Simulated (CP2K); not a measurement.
SnAs in CP2K: convergence with smearing width

Input of the first run (smearing width 0.5 eV); the others differ in this setting and in those tied to it:

The input snas_converge.inp:

```
&GLOBAL
  PROJECT snas_converge
  RUN_TYPE ENERGY_FORCE
  PRINT_LEVEL LOW
&END GLOBAL
&FORCE_EVAL
  METHOD QS
  STRESS_TENSOR ANALYTICAL
  &DFT
    BASIS_SET_FILE_NAME BASIS_MOLOPT_UZH
    POTENTIAL_FILE_NAME POTENTIAL_UZH
    &MGRID
      CUTOFF 450
      REL_CUTOFF 60
      NGRIDS 4
    &END MGRID
    &QS
      METHOD GPW
      EPS_DEFAULT 1.0E-9
    &END QS
    &KPOINTS
      SCHEME MONKHORST-PACK 6 6 6
      GAMMA_CENTERED T
      SYMMETRY T
      SYMMETRY_BACKEND SPGLIB
    &END KPOINTS
    &SCF
      SCF_GUESS ATOMIC
      EPS_SCF 1.0E-6
      MAX_SCF 100
      ADDED_MOS 10
      CHOLESKY OFF
      EPS_EIGVAL 1.0E-7
      &DIAGONALIZATION ON
        ALGORITHM STANDARD
      &END DIAGONALIZATION
      &MIXING ON
        METHOD BROYDEN_MIXING
        ALPHA 0.4
        BETA 1.5
        NBUFFER 8
      &END MIXING
      &SMEAR ON
        METHOD FERMI_DIRAC
        ELECTRONIC_TEMPERATURE 5802.26
      &END SMEAR
    &END SCF
    &XC
      &XC_FUNCTIONAL PBE
      &END XC_FUNCTIONAL
    &END XC
    &PRINT
      &KPOINTS ON
      &END KPOINTS
      &MULLIKEN ON
      &END MULLIKEN
      &MO ON
        ENERGIES T
        OCCUPATION_NUMBERS T
        &EACH
          QS_SCF 0
        &END EACH
        ADD_LAST NUMERIC
      &END MO
    &END PRINT
  &END DFT
  &SUBSYS
    &CELL
      A 4.0170736239 0.0000000000 0.0000000000
      B 2.0085368120 3.4788878072 0.0000000000
      C 2.0085368120 1.1596292691 3.2799268793
      PERIODIC XYZ
    &END CELL
    &COORD
      SCALED
      Sn  0.0014270000 -0.0035620000 0.0017370000
      As  0.4959020000 0.4994960000 0.5000880000
    &END COORD
    &KIND Sn
      BASIS_SET DZVP-MOLOPT-PBE-GTH-q4
      POTENTIAL GTH-PBE-q4
    &END KIND
    &KIND As
      BASIS_SET DZVP-MOLOPT-PBE-GTH-q5
      POTENTIAL GTH-PBE-q5
    &END KIND
    &PRINT
      &ATOMIC_COORDINATES ON
      &END ATOMIC_COORDINATES
      &CELL ON
      &END CELL
      &SYMMETRY ON
      &END SYMMETRY
    &END PRINT
  &END SUBSYS
  &PRINT
    &FORCES ON
    &END FORCES
    &STRESS_TENSOR ON
    &END STRESS_TENSOR
  &END PRINT
&END FORCE_EVAL
```

Potentials or basis: POTENTIAL_UZH Sn GTH-PBE-q4, As GTH-PBE-q5; DZVP-MOLOPT-PBE-GTH basis.

Launch:

```sh
$ OMP_NUM_THREADS=1 cp2k.psmp -i snas_converge.inp -o snas_converge.out
```

The cell isn't the ideal one: atoms moved at random, drawn with an rms of 0.02 Å.

Hardware: 1 thread of Intel(R) Xeon(R) Platinum 8259CL CPU @ 2.50GHz (Skylake/Cascade Lake) (shared host).

```
smearing width  energy less the tightest run, at zero smearing (meV/atom)  pressure (GPa)  largest force (eV/Å)  SCF cycles  CPU time (s)  peak memory (GiB)
        0.5 eV                                                      -3.09            7.94                 0.049          11            22               0.31
        0.3 eV                                                      -1.92            6.90                 0.049          13            25               0.31
        0.2 eV                                                      -0.99            6.50                 0.049          13            25               0.31
        0.1 eV                                                       0.29            6.21                 0.049          13            25               0.31
       0.05 eV                                                      -0.15            6.08                 0.048          12            24               0.31
      0.025 eV                                                      -0.23            6.03                 0.047          12            24               0.31
       0.01 eV                                                       0.00            6.03                 0.047          12            23               0.31
```

Against the tightest run, the energy stays within 1 meV/atom from 0.2 eV on; the pressure stays within 0.1 GPa from 0.05 eV on; the largest force stays within 0.005 eV/Å from 0.5 eV on. Narrower smearing needs a denser k mesh, so at a fixed mesh the narrowest width isn't the most accurate. The tightest run that finished is the yardstick and may itself not be fully converged.

Caveat, for the tightest run too: the basis of atomic orbitals isn't converged, which shifts pressures, moduli and gaps.
